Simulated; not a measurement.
A plane-wave DFT run (scalar-relativistic PAW potentials unless the input names others): input and command.

```yaml
crystal:
  lattice:
    - [6.0868, 0.0, 0.0]
    - [0.0, 6.0868, 0.0]
    - [0.0, 0.0, 6.0868]
  atoms:
    - { symbol: Ni, position: [0.9871, 0.9871, 0.9871] }
    - { symbol: Ni, position: [0.5129, 0.0129, 0.4871] }
    - { symbol: Ni, position: [0.4871, 0.5129, 0.0129] }
    - { symbol: Ni, position: [0.0129, 0.4871, 0.5129] }
    - { symbol: Sb, position: [0.6278, 0.6278, 0.6278] }
    - { symbol: Sb, position: [0.8722, 0.3722, 0.1278] }
    - { symbol: Sb, position: [0.1278, 0.8722, 0.3722] }
    - { symbol: Sb, position: [0.3722, 0.1278, 0.8722] }
    - { symbol: Se, position: [0.3784, 0.3784, 0.3784] }
    - { symbol: Se, position: [0.1216, 0.6216, 0.8784] }
    - { symbol: Se, position: [0.8784, 0.1216, 0.6216] }
    - { symbol: Se, position: [0.6216, 0.8784, 0.1216] }
basis:
  ecutwfc: 420
kpoints:
  mp_grid: { grid: [6, 6, 6] }
hamiltonian:
  xc: pbe
scf:
  occupations: { method: fermi_dirac, width: 0.3 }
  n_extra_bands: 0
  max_iter: 50
output:
  forces: true
  eigenvalues: true
  stress: true
```

```bash
dft run input.yaml --threads 2 --pin off --max-ram 5120MiB --backend cpu --events-out ev --progress --plain --runs-dir out
```

Question: What is wrong with this input?

Answer: The program refuses it, because of too few bands (scf.n_extra_bands: not typed → 0). Also changed, but not at fault: scf.occupations: {"method": "gaussian", "width": 0.1} → {"method": "fermi_dirac", "width": 0.3}. With the sound run's settings it is accepted.

Abridged log:
```
Error: inconsistent input (scf.n_extra_bands, scf.occupations.method): n_bands = 98 leaves no empty band above the 98 bands per channel that the deck's 196 electrons occupy, and the occupations search for the Fermi level (a smearing at a finite width, or tetrahedra): a level found among occupied bands alone can fill a metal as an insulator; raise scf.n_extra_bands until at least 99 bands are solved (omitted, it auto-derives to 126) (see scf.n_extra_bands in the input reference)
```